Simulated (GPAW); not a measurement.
# AgO (F-43m) in GPAW: single point with PBE

Aim: the single point of AgO with PBE.

All numbers are computed with GPAW 26.7.0; they aren't measurements. Logs are shortened: lines on timing, memory, paths and dates and some standing lists are left out, and cuts for length are marked. The log counts tension as positive stress, the text compression.

**1. The cell of the first run**

It takes space group F-43m (No. 216, cubic). Conventional cell: a = 4.816 Å, b = 4.816 Å, c = 4.816 Å, α = 90.00°, β = 90.00°, γ = 90.00°. Ag (site symmetry -43m) has 4 O at 2.09 Å as nearest neighbours. O (site symmetry -43m) is surrounded by 4 Ag at 2.09 Å.

**2. Single point, PBE (the cell as VASP's run set it)**

run.py reads:

```python
from ase import Atoms
from ase.dft.bandgap import bandgap
from ase.io import write
from ase.units import Bohr, GPa
from gpaw import GPAW, PW
from gpaw.elf import elf_from_dft_calculation

atoms = Atoms(['Ag', 'O'],
              cell=[[0.0, 2.408, 2.408],
                    [2.408, 0.0, 2.408],
                    [2.408, 2.408, 0.0]],
              scaled_positions=[[0.0, 0.0, 0.0],
                                [0.25, 0.25, 0.25]],
              pbc=True)

calc = GPAW(mode=PW(800),
            xc='PBE',
            kpts={'size': (10, 10, 10), 'gamma': True},
            occupations={'name': 'methfessel-paxton', 'order': 0, 'width': 0.1},
            nbands=22,
            convergence={'density': 1e-05, 'energy': 1e-05},
            maxiter=150,
            txt='gpaw.txt')
atoms.calc = calc
energy = atoms.get_potential_energy()
forces = atoms.get_forces()
stress = atoms.get_stress()
calc.write('gs.gpw')
write('result.traj', atoms)
print(f'Energy: {energy:.6f} eV')
print('Forces (eV/A):')
print(forces.round(4))
print('Stress (GPa):', (stress / GPa).round(3))
print('Fermi level:', round(calc.get_fermi_level(), 4), 'eV')
print(f'Gap: {bandgap(calc)[0]:.4f} eV, direct: {bandgap(calc, direct=True)[0]:.4f} eV')

# fields on the real-space grid
write('density.cube', atoms, data=calc.get_pseudo_density() * Bohr**3)
write('potential.cube', atoms, data=calc.get_electrostatic_potential())
write('elf.cube', atoms, data=elf_from_dft_calculation(calc).data)
```

Potentials or basis: GPAW PAW data sets (gpaw-data 1.2.1), pw.

Started as:

```
> OMP_NUM_THREADS=1 python run.py
```

gpaw.txt:

```text
__  _  _
 | _ |_)|_||  |
 |__||  | ||/\| - 26.7.0

Input parameters:
  mode=PW(ecut=800.0),
  convergence={'density': 1e-05, 'energy': 1e-05},
  kpts=MonkhorstPack(size=(10, 10, 10), gamma=True),
  maxiter=150,
  nbands=22,
  occupations=Occupations(name='methfessel-paxton', order=0, width=0.1),
  xc=XC(name='PBE')

Diagonalizing LCAO Hamiltonian
Converting LCAO to pw mode

           O

       Ag

Atoms  # Å, Bohr magnetons
|   | symbol |        x |        y |        z |    initial magnetic moments |
|---|--------|----------|----------|----------|-----------------------------|
| 0 |     Ag | 0.000000 | 0.000000 | 0.000000 | ( 0.0000,  0.0000,  0.0000) |
| 1 |      O | 1.204000 | 1.204000 | 1.204000 | ( 0.0000,  0.0000,  0.0000) |

Unit cell  # Å
| periodic |        x |        y |        z |  lengths |    angles |
|----------|----------|----------|----------|----------|-----------|
|      yes | 0.000000 | 2.408000 | 2.408000 | 3.405426 | 60.000000 |
|      yes | 2.408000 | 0.000000 | 2.408000 | 3.405426 | 60.000000 |
|      yes | 2.408000 | 2.408000 | 0.000000 | 3.405426 | 60.000000 |

Number of symmetries: 24
Symmetry operations  # r_c * U_cc + t_c -> r_c
|    | kind |            matrix            |
|----|------|------------------------------|
|  0 |  E   |  1, 0, 0,  0, 1, 0,  0, 0, 1 |
|  1 |  σ   |  1, 0, 0,  0, 0, 1,  0, 1, 0 |
|  2 |  σ   |  1, 0,-1,  0, 1,-1,  0, 0,-1 |
|  3 |  C3  |  1, 0,-1,  0, 0,-1,  0, 1,-1 |
|  4 |  C3  |  1,-1, 0,  0,-1, 1,  0,-1, 0 |
|  5 |  σ   |  1,-1, 0,  0,-1, 0,  0,-1, 1 |
|  6 |  σ   |  0, 1, 0,  1, 0, 0,  0, 0, 1 |
|  7 |  C3  |  0, 1, 0,  0, 0, 1,  1, 0, 0 |
|  8 |  C2  |  0, 1,-1,  1, 0,-1,  0, 0,-1 |
|  9 |  S4  |  0, 1,-1,  0, 0,-1,  1, 0,-1 |
| 10 |  C3  |  0, 0, 1,  1, 0, 0,  0, 1, 0 |
| 11 |  σ   |  0, 0, 1,  0, 1, 0,  1, 0, 0 |
| 12 |  S4  |  0, 0,-1,  1, 0,-1,  0, 1,-1 |
| 13 |  C3  |  0, 0,-1,  0, 1,-1,  1, 0,-1 |
| 14 |  S4  |  0,-1, 1,  1,-1, 0,  0,-1, 0 |
| 15 |  C2  |  0,-1, 1,  0,-1, 0,  1,-1, 0 |
| 16 |  C3  |  0,-1, 0,  1,-1, 0,  0,-1, 1 |
| 17 |  S4  |  0,-1, 0,  0,-1, 1,  1,-1, 0 |
| 18 |  S4  | -1, 1, 0, -1, 0, 1, -1, 0, 0 |
| 19 |  C3  | -1, 1, 0, -1, 0, 0, -1, 0, 1 |
| 20 |  C3  | -1, 0, 1, -1, 1, 0, -1, 0, 0 |
| 21 |  S4  | -1, 0, 1, -1, 0, 0, -1, 1, 0 |
| 22 |  σ   | -1, 0, 0, -1, 1, 0, -1, 0, 1 |
| 23 |  C2  | -1, 0, 0, -1, 0, 1, -1, 1, 0 |

BZ-sampling:
  Number of BZ points: 1000
  Number of IBZ points: 47

  Monkhorst-Pack size: [10, 10, 10]
  Monkhorst-Pack shift: [0.05, 0.05, 0.05]

K-points  # in reciprocal-cell coordinates
|     |                                coordinates |     weight |
|-----|--------------------------------------------|------------|
|   0 | (  0.00000000,   0.00000000,   0.00000000) | 0.00100000 |
|   1 | (  0.10000000,   0.10000000,   0.00000000) | 0.00600000 |
|   2 | (  0.10000000,   0.10000000,   0.10000000) | 0.00800000 |
|   3 | (  0.20000000,   0.10000000,   0.10000000) | 0.01200000 |
|   4 | (  0.20000000,   0.20000000,   0.00000000) | 0.00600000 |
|   5 | (  0.20000000,   0.20000000,   0.10000000) | 0.02400000 |
|   6 | (  0.20000000,   0.20000000,   0.20000000) | 0.00800000 |
|   7 | (  0.30000000,   0.20000000,   0.10000000) | 0.02400000 |
|   8 | (  0.30000000,   0.20000000,   0.20000000) | 0.02400000 |
|   9 | (  0.30000000,   0.30000000,   0.00000000) | 0.00600000 |
| ... |                                            |            |
|  46 | (  0.50000000,   0.50000000,   0.50000000) | 0.00400000 |

Plane wave coefficients: 1459
Cutoff: 800.0 eV

Spin-components: 1 (collinear spins)
Bands:           22
Projectors:      11
Spin-degeneracy: 2
Datatype:        complex128

Parallelization:
  kpt:    1
  domain: 1
  band:   1

Density:
  Valence electrons: 23.0
  Components: 1
  Grid points: [24 24 24]
  Charge: 0.0  # |e|

Potential:
  Grid points: [24 24 24]

species:
  Ag:
    name:    Silver
    Z:       47.0
    valence: 17
    core:    30
    charge:  0.0  # [|e|]
    compensation charges:
      type: gauss
      rc: 0.40  # [Å]
      lmax: 2
    cutoffs:
      filter: 2.35  # [Å]
      core: 2.19  # [Å]
    projectors
    | kind |    occ | energy [eV] | rcut [Å] |
    |------|--------|-------------|----------|
    |   5s |  1.000 |      -4.401 |    1.286 |
    |   4p |  6.000 |     -58.577 |    1.328 |
    |   5p |  0.000 |      -0.738 |    1.328 |
    |   4d | 10.000 |      -7.446 |    1.180 |
    |    s |        |      22.811 |    1.286 |
    |    d |        |      19.766 |    1.180 |

    Using partial waves for Ag as LCAO basis

  O:
    name:    Oxygen
    Z:       8.0
    valence: 6
    core:    2
    charge:  0.0  # [|e|]
    compensation charges:
      type: gauss
      rc: 0.21  # [Å]
      lmax: 2
    cutoffs:
      filter: 1.17  # [Å]
      core: 0.83  # [Å]
    projectors
    | kind |    occ | energy [eV] | rcut [Å] |
    |------|--------|-------------|----------|
    |   2s |  2.000 |     -23.961 |    0.688 |
    |   2p |  4.000 |      -9.029 |    0.598 |
    |    s |        |       3.251 |    0.688 |
    |    p |        |      18.182 |    0.598 |
    |    d |        |       0.000 |    0.619 |

    Using partial waves for O as LCAO basis

Reference energy: -146638.678655  # eV

eigensolver:
  PPCG
  Converge bands: occupied
  niter=2

density mixing:
  MSR1-Mixer
  Pratt-step length: 0.05
  Maximum mixing coefficient: 0.75
  Old densities: 10
  SVD Regularization: 0.005
  Good broyden scale: 1.0
  Trust region scale: 1.0
  Backstep threshold: 4.0
  History deletion threshold: 6.0
  Fourier metric: weight=20.0, sigma=0.015

occupation numbers:
  Methfessel-Paxton:
    width: 0.1000  # eV
    order: 0

poisson solver:
  ecut: 6400.0  # eV

xc functional:
  name: PBE with 2 nearest neighbor stencil

convergence criteria:
- Maximum integral of absolute [dens]ity change: 1e-05 electrons / valence electron
- Maximum [total energy] change in last 3 cyles: 1e-05 eV / valence electron
- Maximum integral of absolute [eigenst]ate change: 4e-08 eV^2 / valence electron
maximum number of iterations: 150

SCF iterations
|iter     | |      energy | eigst |  dens |
|---------|-|-------------|-------|-------|
|iter:   1| |   -9.484893 | -0.23 |       |
|iter:   2| |   -8.736548 | -2.38 | -1.06 |
|iter:   3| |   -7.452228 | -1.80 | -1.13 |
|iter:   4| |   -7.434531 | -3.67 | -1.75 |
|iter:   5| |   -7.426984 | -3.54 | -1.97 |
|iter:   6| |   -7.426879 | -5.60 | -3.01 |
|iter:   7| |   -7.426905c| -6.05 | -3.35 |
|iter:   8| |   -7.426905c| -7.75c| -4.17 |
|iter:   9| |   -7.426904c| -7.79c| -4.75 |
|iter:  10| |   -7.426904c| -8.12c| -5.26c|

Converged in 10 steps
Energy contributions relative to reference atoms: (reference = -146638.678655)

Energy contributions:
  Kinetic:          20.577756
  Coulomb:         -19.853887
  Zero:              0.252141
  External:          0.000000
  Xc:               -8.396688
  Entropy:          -0.012451
  Spinorbit:         0.000000
  ----------------------------
  Free energy:      -7.433130
  Extrapolated:     -7.426904

dipole moment: (-15.979909, -15.979909, -15.979909)  # |e|*Ang

Fermi level: 5.301
Eigenvalues  # (at kpt = [0.000, 0.000, 0.000])
| band index |      eig [eV] | occ [0-2] |
|------------|---------------|-----------|
|          0 |       -49.314 |     2.000 |
|          1 |       -49.314 |     2.000 |
|          2 |       -49.314 |     2.000 |
|          3 |       -13.170 |     2.000 |
|          4 |        -0.758 |     2.000 |
|          5 |        -0.758 |     2.000 |
[... 9 lines left out ...]
|         15 |        19.537 |     0.000 |
|         16 |        24.256 |     0.000 |
|        ... |               |           |
|         21 |        28.353 |     0.000 |

No gap
No difference between direct/indirect transitions

Forces  # eV/Ang
|       x |        y |        z |
|---------|----------|----------|
| 0.00000 | -0.00000 | -0.00000 |  # Ag   0
| 0.00000 | -0.00000 | -0.00000 |  # O    1

Stress tensor  # eV/Ang^3
|         x |         y |         z |
|-----------|-----------|-----------|
| -0.113296 | -0.000000 | -0.000000 |
| -0.000000 | -0.113296 | -0.000000 |
| -0.000000 | -0.000000 | -0.113296 |

# Writing to gs.gpw (mode='')
```

Run time: 26 s. Hardware: 1 thread of Arm Neoverse V2, shared host; peak memory 0.18 GiB.

Results:

- Free energy: -7.4331 eV
- Pressure: 18.2 GPa
- Band gap on the k mesh: none (metal or under the smearing width)

Levels at points of the mesh, in eV from the Fermi level:
```tsv
k point	band 9	band 10	band 11	band 12	band 13	band 14	band 15	band 16
(0.00, 0.00, 0.00)	-3.26	0.26	0.91	0.91	0.91	14.24	14.24	14.24
(0.50, 0.50, 0.00)	-2.89	-1.88	-1.44	-1.44	6.11	9.19	11.68	13.70
(0.50, 0.50, 0.50)	-3.06	-2.84	-0.05	-0.05	5.54	7.01	14.11	14.11
```

Caveat: so large a pressure means that the cell lies far from this level's equilibrium, or that cutoff or potentials fall short; an odd number of electrons without spin polarisation forces a metal; a magnetic or distorted state may lie lower.
